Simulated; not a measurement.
Computed with DFT PBE, scalar-relativistic, plane waves, PAW. Settings: cutoff 420 eV, Γ-centred meshes spaced at most about 0.3 Å⁻¹, and about 0.25 Å⁻¹ or finer for metals (2π included), Gaussian smearing. No spin polarisation.

Temperature and zero-point effects are left out.

Compare these two cells of SbRh, each relaxed at this level.

A.

Space group Pnma (No. 62). a = 6.037 Å, b = 3.921 Å, c = 6.424 Å, α = 90.00°, β = 90.00°, γ = 90.00°
```csv
atom,site,symmetry,x,y,z
Sb,4c,.m.,0.8032,0.7500,0.5918
Rh,4c,.m.,0.9940,0.7500,0.1946
```

B.

Space group Pm-3m (No. 221). a = 3.309 Å, b = 3.309 Å, c = 3.309 Å, α = 90.00°, β = 90.00°, γ = 90.00°
| atom | site | symmetry | x | y | z |
| --- | --- | --- | --- | --- | --- |
| Sb | 1b | m-3m | 0.5000 | 0.5000 | 0.5000 |
| Rh | 1a | m-3m | 0.0000 | 0.0000 | 0.0000 |

Question: Which form is favoured at zero pressure, and by what margin per atom?

Answer: A is lower, by 0.34 eV/atom. A has the MnP type, space group Pnma (No. 62), 19.0 Å³/atom and no gap on its mesh; B has the caesium chloride type, space group Pm-3m (No. 221), 18.1 Å³/atom and no gap. Counting Sb atoms around Rh (those within 1.25 times the shortest such distance or 1.15 times the sum of covalent radii), A has Rh 6 and B has Rh 8. The lower one is the more open, so pressure narrows the difference. In A, Sb is surrounded by 6 Rh at 2.62–2.80 Å; Rh has 6 Sb at 2.62–2.80 Å and 4 Rh at 3.10–3.18 Å. In B, Sb has 8 Rh at 2.87 Å and 6 Sb at 3.31 Å; Rh has 8 Sb at 2.87 Å and 6 Rh at 3.31 Å. Origin: A, reached from a cell as deposited in COD, among other starts; B, invented.

These runs have no spin–orbit coupling, which can matter for Sb. Cells relaxed within their symmetry can be saddle points.
